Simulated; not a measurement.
**Gradients around a point defect in SnO2 with fluorine replacing O**

Defect: fluorine replacing O, cell charge +1, 24 atoms; a supercell of SnO2 (rutile type, P4_2/mnm) built from a measured structure from the Crystallography Open Database (COD), with the ions relaxed around the defect (PBE).

Space group Fmm2 (No. 42); a = 6.3730, b = 13.4011, c = 13.4011 Å.

| site | Wyckoff | site symmetry | x | y | z |
| --- | --- | --- | --- | --- | --- |
| Sn1 | 4a | mm2 | 0.0000 | 0.0000 | 0.0050 |
| Sn2 | 4a | mm2 | 0.5000 | 0.0000 | 0.9972 |
| Sn3 | 8c | m.. | 0.0000 | 0.7479 | 0.7515 |
| Sn5 | 8d | .m. | 0.7441 | 0.0000 | 0.7443 |
| Sn7 | 8b | ..2 | 0.7500 | 0.2500 | 0.0008 |
| F | 4a | mm2 | 0.0000 | 0.0000 | 0.8481 |
| O10 | 4a | mm2 | 0.5000 | 0.0000 | 0.8443 |
| O11 | 8c | m.. | 0.0000 | 0.7491 | 0.5988 |
| O13 | 16e | 1 | 0.7540 | 0.8489 | 0.7529 |
| O15 | 16e | 1 | 0.7523 | 0.0962 | 0.9975 |
| O17 | 4a | mm2 | 0.0000 | 0.0000 | 0.6538 |
| O18 | 4a | mm2 | 0.5000 | 0.0000 | 0.6517 |
| O19 | 8c | m.. | 0.5000 | 0.7510 | 0.9038 |

One atom of each set is listed; the run and its k-mesh use a cell of 24 atoms with edges of 7.42, 7.42, 7.42 Å.

All values are calculated (DFT, PBE, plane waves and PAW, scalar-relativistic, 420 eV cutoff, Γ-centred 4×4×4 k-points, Fermi–Dirac smearing 0.01 eV, cell charge +1), not measured.

C_Q = eQV_zz/h, which is 24.18 MHz for Q = 1 b and V_zz = 10²¹ V/m²; η = (V_xx − V_yy)/V_zz.

Moments used: Q(17O) = -25.58 mb. A dash for C_Q marks nuclei without such a moment.

The last gradient column comes from a run on the pure host: its own cell of 6 atoms at the same lattice, PBE, 7×7×10 k-points, ions relaxed with PBE. Small differences can come from the two k-meshes. Its pressure is 11 GPa.

Question: List the sites by distance from the defect with their parameters.

Answer: The run is not spin-polarised.

| site | atoms alike | distance (Å) | V_zz (10²¹ V/m²) | η | C_Q (MHz) | V_zz (η) in the pure host |
| --- | --- | --- | --- | --- | --- | --- |
| F | 1 | 0.00 | -10.07 | 0.32 | – | O -10.59 (0.14) |
| Sn1 | 1 | 2.10 | -9.55 | 0.72 | – | 5.70 (0.53) |
| Sn5 | 2 | 2.14 | 14.08 | 0.06 | – | 5.70 (0.53) |
| O17 | 1 | 2.60 | -11.85 | 0.06 | 7.33 | -10.59 (0.14) |
| O15 | 4 | 2.86 | -10.58 | 0.09 | 6.54 | -10.59 (0.14) |
| O13 | 4 | 2.86 | -11.06 | 0.33 | 6.84 | -10.59 (0.14) |
| O10 | 1 | 3.19 | -11.37 | 0.03 | 7.03 | -10.59 (0.14) |
| O19 | 2 | 3.45 | -10.73 | 0.19 | 6.64 | -10.59 (0.14) |
| Sn3 | 2 | 3.62 | 5.91 | 0.31 | – | 5.70 (0.53) |
| Sn2 | 1 | 3.76 | -7.23 | 0.30 | – | 5.70 (0.53) |
| O18 | 1 | 4.07 | -9.87 | 0.05 | 6.10 | -10.59 (0.14) |
| Sn7 | 2 | 4.24 | -5.34 | 0.71 | – | 5.70 (0.53) |
| O11 | 2 | 4.74 | -10.72 | 0.18 | 6.63 | -10.59 (0.14) |

Against the pure host, among the host's own atoms, the gradient tensor moves most on Sn5 at 2.14 Å, by 11.56 along its most changed direction (V_zz from 5.70 to 14.08); on O11, the farthest listed (4.74 Å), it moves by 0.52. On Sn1, Sn2 and Sn7 the largest value lies along another axis than in the host, so the two V_zz can't be compared directly.

The impurity has 3 Sn at 2.10–2.14 Å.

The defect repeats with the cell of 24 atoms, so it feels its images. O10, Sn2, O18, Sn7 and O11 lie about as near to a second image as to the first, so V_zz and η there (zeros too) aren't those beside a lone defect. The relaxation keeps the site symmetry mm2 of the start, so the impurity can move only along its axis; a start off the site could end lower. A uniform background compensates the cell's charge. Without spin–orbit coupling (the program notes it for Sn) the gradients can shift by some per cent, and by up to a factor of two as the program warns. The cell keeps the host's lattice, and with the defect in it the PBE pressure is 13 GPa (in a charged cell this depends on the convention for the mean potential).

The relaxation (6 steps) took 6.8 min of wall time (6.8 min of CPU time) and 0.93 GiB at its peak, on 1 thread of Arm Neoverse V1 (aarch64; 8 cores open to the job, memory cap 3.0 GiB, no GPU), a shared host with a load of 0.5 a core.
